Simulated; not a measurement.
Mechanical response of K$_{2}$Se (Fm-3m)

```
K Se
1.0
     0.00000    3.80485    3.80485
     3.80485    0.00000    3.80485
     3.80485    3.80485    0.00000
K Se
2 1
Direct
  0.25000 0.25000 0.25000
  0.75000 0.75000 0.75000
  0.00000 0.00000 0.00000
```

Level of theory, where no other is named: PBEsol, all-electron LAPW, scalar-relativistic. k mesh 6×6×6, strains of ±0.008, fixed occupations, basis error target 0.5 meV/atom. The cell was relaxed by PAW under this functional.

The cell is cubic and carries a residual pressure of 0.01 GPa at this level. Each strain component that symmetry leaves independent is applied at ±0.008, the ions relax wherever a strain frees them, and the stress (tension positive, GPa) is read. Shears are engineering strains, γ = 2ε.

```json
{"strain": "xx", "size": "-0.008", "σxx": "-0.2582", "σyy": "-0.0979", "σzz": "-0.0979", "σyz": "0.0000", "σxz": "0.0000", "σxy": "0.0000"}
{"strain": "xx", "size": "+0.008", "σxx": "0.2354", "σyy": "0.0739", "σzz": "0.0739", "σyz": "0.0000", "σxz": "0.0000", "σxy": "0.0000"}
{"strain": "yz", "size": "-0.008", "σxx": "-0.0099", "σyy": "-0.0096", "σzz": "-0.0096", "σyz": "-0.0643", "σxz": "0.0000", "σxy": "0.0000"}
{"strain": "yz", "size": "+0.008", "σxx": "-0.0099", "σyy": "-0.0096", "σzz": "-0.0096", "σyz": "0.0643", "σxz": "0.0000", "σxy": "0.0000"}
```

A central difference gives one constant, for example C11 ≈ (0.2354 − (-0.2582))/(0.016) = 30.9 GPa; the program then imposes the crystal's symmetry on the whole matrix.

Problem. What are the independent elastic constants?

Solution. C11 = 30.9, C12 = 10.7, C44 = 8.0 GPa.

Problem. Do they meet the Born conditions?

Solution. C11 − C12 = 20.1, C11 + 2C12 = 52.3 and C44 = 8.0 GPa must all be positive, so the crystal is elastically stable; that says nothing yet of its phonons.

Problem. What moduli does a random aggregate of grains have?

Solution. B = (C11 + 2C12)/3 = 17.4 GPa. G_V = (C11 − C12 + 3C44)/5 = 8.8 and G_R = 5(C11 − C12)C44/(4C44 + 3(C11 − C12)) = 8.7, so G_H = 8.8 GPa. Then E = 9BG/(3B + G) = 22.6 GPa, ν = (3B − 2G)/(6B + 2G) = 0.284 and B/G = 1.98, on the ductile side of Pugh's 1.75 (a rule of thumb, made for metals; it doesn't predict ductility here).

Problem. With the density of 2.369 g/cm³, how fast does sound travel, and what Debye temperature follows?

Solution. 

```json
{"direction": "[100]", "slow (m/s)": "1842", "middle (m/s)": "1842", "fast (m/s)": "3609"}
{"direction": "[110]", "slow (m/s)": "1842", "middle (m/s)": "2060", "fast (m/s)": "3489"}
{"direction": "[111]", "slow (m/s)": "1990", "middle (m/s)": "1990", "fast (m/s)": "3448"}
```

The mean of v⁻³ over directions and branches gives v_m = 2145 m/s and θ_D = (ħ/k_B) v_m (6π²n)^(1/3) = 192 K, n being atoms per volume. Young's modulus spans 21 to 25 GPa over directions, and the universal anisotropy index is 0.06.

Problem. How far do the constants move if PAW replaces LAPW in the same cell?

Solution. 

```csv
constant,LAPW (GPa),PAW (GPa),difference
C11,30.9,30.8,-0.1
C12,10.7,10.8,0.1
C44,8.0,8.0,0.0
```

Problem. How do the constants change if the ions are clamped to the homogeneous strain?

Solution. Clamped values, with the change against relaxed ions: C11 = 30.9 (+0.0), C12 = 10.7 (+0.0), C44 = 10.9 (+2.8) GPa.

Known limits: the frozen-core PAW files of the compared runs were fitted under PBE, their cores solved anew for this functional.

Run times: 3 timed runs behind this (PBEsol elastic-constant; inputs of 3 atoms) needed 21 to 48 s of wall time each, on 2 threads of Arm Neoverse V2. Launch command: `dft run input.yaml --threads 2 --pin off --max-ram 5120MiB --backend cpu --events-out ev --progress --plain --runs-dir out`. The hosts were shared, and the program was a development build.
